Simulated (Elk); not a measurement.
**Eigenvalues along a path: LuAs**

```
cell (Å)
  0.0000 2.8382 2.8382
  2.8382 0.0000 2.8382
  2.8382 2.8382 0.0000
atom  nuclear charge  fractional position
  1  71.00  0.5000 0.5000 0.5000
  2  33.00  0.0000 0.0000 0.0000
```

The cell is Materials Project entry mp-2017, used as a structure alone.

All numbers are PBE results (scalar-relativistic) from Elk 11.2.3 (with local patches), with a Γ-centred 10×10×10 k mesh, Fermi–Dirac smearing of 0.054 eV, R·Kmax = 7.5, lmax = 8, sphere radii Lu 2.74, As 2.35 bohr, no spin polarisation. Methods: all-electron APW+lo with Dirac cores.

This run: 0.2 electrons a cell added on a uniform background.

Spin–orbit coupling is left out of the bands (the Dirac cores keep it), which matters for the heavy atoms. Elk's basis wasn't converged run by run.

Path points, in fractions of the reciprocal vectors: Γ (0.000, 0.000, 0.000), X (0.500, 0.000, 0.500), U (0.625, 0.250, 0.625), K (0.375, 0.375, 0.750), L (0.500, 0.500, 0.500), W (0.500, 0.250, 0.750). The distance column jumps between branches of the path. Levels in eV from the Fermi level; bands 10 to 26, counted from the lowest band of the run. The gap is zero.

```
# k(1/Å) point b10 b11 b12 b13 b14 b15 b16 b17 b18 b19 b20 b21 b22 b23 b24 b25 b26
0.000 Γ -12.35 -5.55 -5.55 -5.55 -5.51 -5.47 -5.47 -5.47 -0.13 -0.13 -0.13 0.77 0.77 0.77 1.69 1.69 2.60
0.158 - -12.26 -5.55 -5.55 -5.55 -5.51 -5.47 -5.47 -5.47 -1.11 -0.50 -0.50 0.61 1.29 1.29 1.74 2.14 3.47
0.316 - -12.03 -5.55 -5.54 -5.54 -5.51 -5.48 -5.48 -5.48 -2.44 -0.97 -0.97 0.23 1.88 2.19 2.19 2.44 5.46
0.474 - -11.70 -5.54 -5.54 -5.54 -5.50 -5.48 -5.48 -5.48 -3.47 -1.31 -1.31 -0.23 2.10 2.77 3.14 3.14 7.54
0.633 - -11.38 -5.53 -5.53 -5.52 -5.49 -5.49 -5.49 -5.49 -4.10 -1.51 -1.51 -0.66 2.37 3.08 3.93 3.93 6.71
0.791 - -11.15 -5.53 -5.53 -5.49 -5.49 -5.49 -5.49 -5.49 -4.30 -1.60 -1.60 -1.00 2.62 3.04 4.33 4.33 5.59
0.949 - -11.04 -5.53 -5.53 -5.50 -5.49 -5.49 -5.49 -5.48 -4.18 -1.63 -1.63 -1.21 2.45 2.81 4.40 4.40 5.42
1.107 X -11.01 -5.53 -5.53 -5.50 -5.49 -5.48 -5.48 -5.48 -4.07 -1.63 -1.63 -1.29 2.11 2.88 4.38 4.38 5.50
1.237 - -10.98 -5.53 -5.53 -5.50 -5.49 -5.48 -5.48 -5.48 -4.04 -2.30 -1.74 -0.76 2.41 3.11 4.31 4.37 5.51
1.368 - -10.89 -5.54 -5.52 -5.50 -5.49 -5.48 -5.48 -5.48 -3.97 -3.17 -2.01 -0.17 3.07 3.72 4.09 4.30 5.62
1.498 U -10.79 -5.54 -5.51 -5.50 -5.49 -5.48 -5.48 -5.48 -3.96 -3.84 -2.30 0.52 3.56 3.75 4.17 4.59 5.98
2.176 K -10.79 -5.54 -5.51 -5.50 -5.49 -5.48 -5.48 -5.48 -3.96 -3.84 -2.30 0.52 3.56 3.75 4.17 4.59 5.98
2.323 - -10.72 -5.54 -5.50 -5.50 -5.49 -5.48 -5.48 -5.47 -4.61 -3.62 -2.57 1.46 3.26 3.63 3.92 5.77 6.27
2.470 - -10.78 -5.55 -5.51 -5.49 -5.49 -5.49 -5.48 -5.48 -4.85 -3.31 -2.69 2.54 2.72 3.42 3.54 5.61 7.06
2.616 - -11.01 -5.56 -5.52 -5.50 -5.50 -5.49 -5.49 -5.48 -4.63 -2.90 -2.63 2.19 2.94 3.07 3.56 4.96 7.97
2.763 - -11.36 -5.57 -5.53 -5.51 -5.50 -5.49 -5.48 -5.47 -4.05 -2.39 -2.37 1.71 2.56 2.62 3.04 5.68 6.47
2.910 - -11.74 -5.57 -5.54 -5.52 -5.50 -5.49 -5.48 -5.47 -3.18 -1.92 -1.80 1.31 2.06 2.16 2.37 4.93 5.77
3.057 - -12.06 -5.56 -5.55 -5.54 -5.51 -5.48 -5.47 -5.47 -2.10 -1.30 -1.14 1.01 1.54 1.57 2.08 3.52 4.54
3.203 - -12.27 -5.55 -5.55 -5.55 -5.51 -5.47 -5.47 -5.47 -0.92 -0.58 -0.50 0.83 1.08 1.08 1.86 2.31 3.21
3.350 Γ -12.35 -5.55 -5.55 -5.55 -5.51 -5.47 -5.47 -5.47 -0.13 -0.13 -0.13 0.77 0.77 0.77 1.69 1.69 2.60
3.510 - -12.26 -5.56 -5.55 -5.55 -5.51 -5.47 -5.47 -5.47 -1.01 -0.61 -0.61 0.96 0.96 1.05 2.23 2.23 3.26
3.670 - -12.01 -5.56 -5.54 -5.54 -5.51 -5.48 -5.48 -5.47 -2.34 -1.34 -1.34 1.20 1.31 1.31 3.34 3.34 4.57
3.829 - -11.63 -5.58 -5.52 -5.52 -5.50 -5.49 -5.49 -5.47 -3.60 -1.98 -1.98 1.40 1.83 1.83 4.61 4.61 5.68
3.989 - -11.18 -5.60 -5.51 -5.51 -5.50 -5.49 -5.49 -5.47 -4.66 -2.46 -2.46 1.76 2.48 2.48 5.42 5.84 5.84
4.149 - -10.79 -5.70 -5.50 -5.50 -5.50 -5.49 -5.49 -5.47 -5.33 -2.76 -2.76 2.34 3.14 3.14 4.33 6.58 6.58
4.309 L -10.62 -5.86 -5.50 -5.50 -5.50 -5.48 -5.48 -5.47 -5.46 -2.86 -2.86 2.96 3.47 3.47 3.50 6.53 6.53
4.439 - -10.63 -5.78 -5.50 -5.50 -5.49 -5.48 -5.48 -5.47 -5.46 -2.92 -2.83 2.78 3.28 3.51 3.81 6.39 6.43
4.570 - -10.65 -5.61 -5.50 -5.49 -5.48 -5.48 -5.48 -5.46 -5.42 -3.06 -2.77 2.57 2.79 3.61 4.43 5.92 6.22
4.700 - -10.69 -5.55 -5.50 -5.49 -5.49 -5.48 -5.48 -5.47 -5.09 -3.24 -2.73 2.29 2.42 3.73 4.92 5.19 6.25
4.831 - -10.72 -5.54 -5.50 -5.50 -5.49 -5.49 -5.48 -5.47 -4.61 -3.41 -2.80 1.99 2.34 3.68 4.52 4.91 6.92
4.961 - -10.74 -5.53 -5.51 -5.51 -5.49 -5.49 -5.48 -5.47 -4.06 -3.51 -3.06 2.03 2.31 3.12 4.38 4.75 7.81
5.091 W -10.75 -5.53 -5.51 -5.51 -5.49 -5.49 -5.48 -5.47 -3.55 -3.55 -3.47 2.29 2.29 2.61 4.39 4.67 8.33
5.230 - -10.79 -5.53 -5.52 -5.50 -5.49 -5.49 -5.48 -5.47 -3.80 -3.27 -3.21 1.29 2.59 3.21 4.39 4.60 6.90
5.368 - -10.89 -5.53 -5.53 -5.50 -5.49 -5.48 -5.48 -5.48 -3.95 -2.75 -2.71 0.29 2.52 3.90 4.11 4.39 5.78
5.507 - -10.97 -5.53 -5.53 -5.50 -5.49 -5.48 -5.48 -5.48 -4.04 -2.18 -2.01 -0.62 2.34 3.21 4.27 4.38 5.52
5.645 X -11.01 -5.53 -5.53 -5.50 -5.49 -5.48 -5.48 -5.48 -4.07 -1.63 -1.63 -1.29 2.11 2.88 4.38 4.38 5.50
```

Time and hardware: the Elk run behind this (2 atoms in its input) needed 45 s on one thread of Arm Neoverse N1. Command: `OMP_NUM_THREADS=1 elk`. The host was shared with other jobs.
